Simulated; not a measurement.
Write the native input for the program that does the following.

* Task: relaxation of cell and atoms
* Functional: PBE
* Potentials or basis: built-in PAW
* Cutoff: 420 eV (not typed: the program's choice for these potentials)
* k mesh: 10 × 10 × 10
* Occupations: fermi-dirac, width 0.05 eV
* Spin: no spin polarisation

WS2:

```xyz
3
Lattice="1.5790 0.9116 6.1633 -1.5790 0.9116 6.1633 0.0000 -1.8233 6.1633" Properties=species:S:1:pos:R:3 pbc="T T T"
W     0.0000    0.0000    0.0000
S     0.0000    0.0000   10.7427
S     0.0000    0.0000   13.8730
```

Measurements of this composition are mostly on another form, of space group No. 194.

The input as run:

input.yaml

```yaml
crystal:
  lattice:
    - [1.579, 0.9116360751, 6.1633333333]
    - [-1.579, 0.9116360751, 6.1633333333]
    - [0.0, -1.8232721501, 6.1633333333]
  atoms:
    - { symbol: W, position: [0.0, 0.0, 0.0] }
    - { symbol: S, position: [0.581, 0.581, 0.581] }
    - { symbol: S, position: [0.7503, 0.7503, 0.7503] }
hamiltonian:
  xc: pbe
  pseudopotentials: { kind: paw }
kpoints:
  mp_grid: { grid: [10, 10, 10] }
scf:
  occupations: { method: fermi_dirac, width: 0.05 }
output:
  forces: true
  stress: true
  eigenvalues: true
relax:
  f_tol: 0.01
  max_steps: 40
  cell: { stress_tol: 0.05 }
```

Potentials or basis: built-in PAW.

The run is started by

```sh
$ dft run input.yaml --threads 2 --pin off --max-ram 5632MiB --backend cpu --events-out ev --progress --plain --runs-dir out
```

It gave:

```yaml
Relaxed_volume: 21.88 Å³/atom
Relaxed_cell: a = 7.682 Å, b = 7.682 Å, c = 7.682 Å, α = 23.95°, β = 23.95°, γ = 23.95°
Space_group_after_relaxing_to_0.05_Å: R3m (No. 160)
Energy_gained_by_relaxing: 24.9 meV/atom
Ionic_steps: 16
Pressure_after_relaxing: 0.0 GPa
Band_gap_on_the_k_mesh: 1.79 eV, indirect (least direct gap 2.15 eV)
```

Caveat: the volume moved by over 15 %; the plane-wave basis is chosen anew once the cell has moved, so the energies of steps on either side of that aren't comparable; spin-orbit coupling is left out, which moves the levels of the heavy elements.

Run time: 110 s on 2 threads of Arm Neoverse V2, with other jobs on the host, peak memory 0.45 GiB.
